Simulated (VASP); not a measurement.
**GaSe: band structure with TB-mBJ**

The system is GaSe.

```xyz
4
Lattice="1.8871 1.0895 8.7047 -1.8871 1.0895 8.7047 0.0000 -2.1790 8.7047" Properties=species:S:1:pos:R:3 pbc="T T T"
Se    0.0000    0.0000   15.0411
Se    0.0000    0.0000   19.7859
Ga    0.0000    0.0000   24.9008
Ga    0.0000    0.0000    1.2225
```

Measurements of this composition are mostly on another form, of space group No. 187.

| Property | Result |
| --- | --- |
| Program | VASP 6.6.1 |
| Task | band structure |
| Functional | TB-mBJ |
| Potentials or basis | VASP PAW PBE potentials, release 64 (Se, Ga_d) |
| Cutoff | 520 eV |
| k mesh | 8 × 8 × 8 |
| Occupations | gaussian, width 0.02 eV |
| Spin | no spin polarisation |
| Ladder | gaps |
| Further INCAR settings | ALGO = Normal; EDIFF = 1e-06; NBANDS = 27 |

* Band gap on the k mesh: 2.44 eV, direct
* Band gap along the path: 2.44 eV, direct

Levels at the corners of the path, in eV from the valence-band top:
```csv
point,band 15,band 16,band 17,band 18,band 19,band 20,band 21,band 22,band 23,band 24
Γ,-1.16,-1.16,-1.06,-1.06,-0.63,2.81,3.46,4.83,4.83,6.25
L,-3.32,-2.38,-2.18,-1.99,-1.58,2.47,2.79,4.69,4.86,5.51
L,-3.32,-2.38,-2.18,-1.99,-1.58,2.47,2.79,4.69,4.86,5.51
B1,-4.14,-3.77,-2.45,-1.86,-1.77,2.80,3.80,4.87,5.93,7.06
B,-4.14,-3.77,-2.45,-1.86,-1.77,2.80,3.80,4.87,5.93,7.06
Z,-1.18,-1.18,-1.04,-1.04,0.00,2.44,3.45,4.82,4.82,6.27
Z,-1.18,-1.18,-1.04,-1.04,0.00,2.44,3.45,4.82,4.82,6.27
Γ,-1.16,-1.16,-1.06,-1.06,-0.63,2.81,3.46,4.83,4.83,6.25
Γ,-1.16,-1.16,-1.06,-1.06,-0.63,2.81,3.46,4.83,4.83,6.25
X,-4.15,-3.78,-2.45,-1.86,-1.77,2.80,3.79,4.87,5.92,7.07
Q,-4.15,-3.78,-2.45,-1.86,-1.77,2.80,3.79,4.87,5.92,7.07
F,-3.24,-2.41,-2.15,-2.14,-1.50,2.53,2.72,4.64,4.72,5.39
F,-3.24,-2.41,-2.15,-2.14,-1.50,2.53,2.72,4.64,4.72,5.39
P1,-3.25,-2.40,-2.15,-2.11,-1.52,2.58,2.69,4.63,4.80,5.42
P1,-3.25,-2.40,-2.15,-2.11,-1.52,2.58,2.69,4.63,4.80,5.42
Z,-1.18,-1.18,-1.04,-1.04,0.00,2.44,3.45,4.82,4.82,6.27
L,-3.32,-2.38,-2.18,-1.99,-1.58,2.47,2.79,4.69,4.86,5.51
P,-3.25,-2.40,-2.15,-2.11,-1.52,2.58,2.69,4.63,4.80,5.42
```

Run time: 44 min on 1 thread of Intel(R) Xeon(R) 6975P-C (Granite Rapids) (shared host), peak memory 0.83 GiB.
